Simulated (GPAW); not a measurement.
Set up this calculation in GPAW 26.7.0, as an ASE script.

- Task: relaxation of cell and atoms
- Functional: PBEsol
- Potentials or basis: PAW data sets generated in the run's folder for this functional
- Cutoff: 600 eV
- Basis: pw
- k mesh: 12 × 12 × 12
- Occupations: fermi-dirac, width 0.05 eV
- Spin: no spin polarisation
- Maxiter: 150
- Optimizer: BFGS
- Fmax: 0.02 eV/Å
- Max steps: 60
- Convergence: density=1e-05 forces=0.0001

The system is Zn.

```xyz
1
Lattice="-1.5690 1.5690 1.5690 1.5690 -1.5690 1.5690 1.5690 1.5690 -1.5690" Properties=species:S:1:pos:R:3 pbc="T T T"
Zn    0.0000    0.0000    0.0000
```

This isn't the form of Zn at room conditions, which is hcp.

These files were run (other wordings do the same):

run.py

```python
from ase import Atoms
from ase.filters import FrechetCellFilter
from ase.io import write
from ase.optimize import BFGS
from gpaw import GPAW, PW, setup_paths

setup_paths.insert(0, '.')

atoms = Atoms(['Zn'],
              cell=[[-1.569037, 1.569037, 1.569037],
                    [1.569037, -1.569037, 1.569037],
                    [1.569037, 1.569037, -1.569037]],
              scaled_positions=[[0.0, 0.0, 0.0]],
              pbc=True)

calc = GPAW(mode=PW(600),
            xc='PBEsol',
            kpts={'size': (12, 12, 12), 'gamma': True},
            occupations={'name': 'fermi-dirac', 'width': 0.05},
            nbands=13,
            convergence={'density': 1e-05, 'forces': 0.0001},
            maxiter=150,
            txt='gpaw.txt')
atoms.calc = calc
opt = BFGS(FrechetCellFilter(atoms), trajectory='relax.traj', logfile='-')
done = opt.run(fmax=0.02, steps=60)
calc.write('gs.gpw')
write('result.traj', atoms)
print('Converged:', done)
print('Cell:', atoms.cell.cellpar().round(4))
print('Volume:', round(atoms.get_volume(), 4))
print(atoms.get_scaled_positions().round(5))
```

Potentials or basis: PAW data sets generated in the run's folder for this functional, pw.

Run with:

```console
$ gpaw-setup -f PBEsol Zn
$ OMP_NUM_THREADS=1 python run.py
```

It gave:

The relaxed volume is 14.24 Å³/atom. The relaxed cell is a = 2.645 Å, b = 2.645 Å, c = 2.645 Å, α = 109.47°, β = 109.47°, γ = 109.47°, the space group after relaxing (to 0.05 Å) is Im-3m (No. 229) and the energy gained by relaxing is 22.8 meV/atom. The ionic steps are 4, the pressure after relaxing is -0.1 GPa and the band gap on the k mesh is none (metal or under the smearing width).

Caveat: the real-space grid changes only in steps as the cell moves.

It took 26 s on 1 thread of Arm Neoverse V2, on a shared host, peak memory 0.16 GiB.
